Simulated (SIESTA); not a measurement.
Crystal: CsCaF3.

```
CELL_PARAMETERS angstrom
4.52053 0.00000 0.00000
0.00000 4.52053 0.00000
0.00000 0.00000 4.52053
ATOMIC_POSITIONS crystal
Cs 0.00000 0.00000 0.00000
Ca 0.50000 0.50000 0.50000
F 0.50000 0.50000 0.00000
F 0.50000 0.00000 0.50000
F 0.00000 0.50000 0.50000
```

The cell comes from a database or a generator and needn't be the stable form of this composition.

Base run:

- Program: SIESTA 5.4.2
- Functional: LDA
- Potentials or basis: PseudoDojo 0.4 standard (LDA files)
- Basis: DZP (energy shift 0.003 Ry; two zetas on semicore shells; d shell added on Cs, Ca)
- Grid cutoff: 800 Ry
- Energy shift: 0.003 Ry
- k mesh: 6 × 6 × 6
- Occupations: fermi-dirac, width 0.05 eV
- Spin: no spin polarisation

Its results: band gap on the k mesh 6.75 eV, indirect (least direct gap 6.80 eV); pressure -4.4 GPa.

Q: The run is repeated on the same cell with these changes: functional from LDA to PBEsol; potentials or basis from PseudoDojo 0.4 standard (LDA files) to PseudoDojo 0.4 standard (PBEsol files). What comes out?

A: Band gap on the k mesh 6.91 eV, indirect (least direct gap 6.96 eV); pressure -1.2 GPa.

Caveats: spin-orbit coupling is left out, which moves the levels of the heavy elements; the basis of atomic orbitals isn't converged, which shifts pressures, moduli and gaps.

Not every run made on this cell is shown here.

Wall-clock times with 5 atoms in the input: LDA band structure, 89 s; PBEsol band structure, 1.7 min. They ran on one thread of Arm Neoverse V1. Launch command of the longer: `siesta CsCaF3.fdf > CsCaF3.out 2>&1`. The times give a sense of scale, and aren't a controlled comparison. The hosts were shared, so the times are rough.
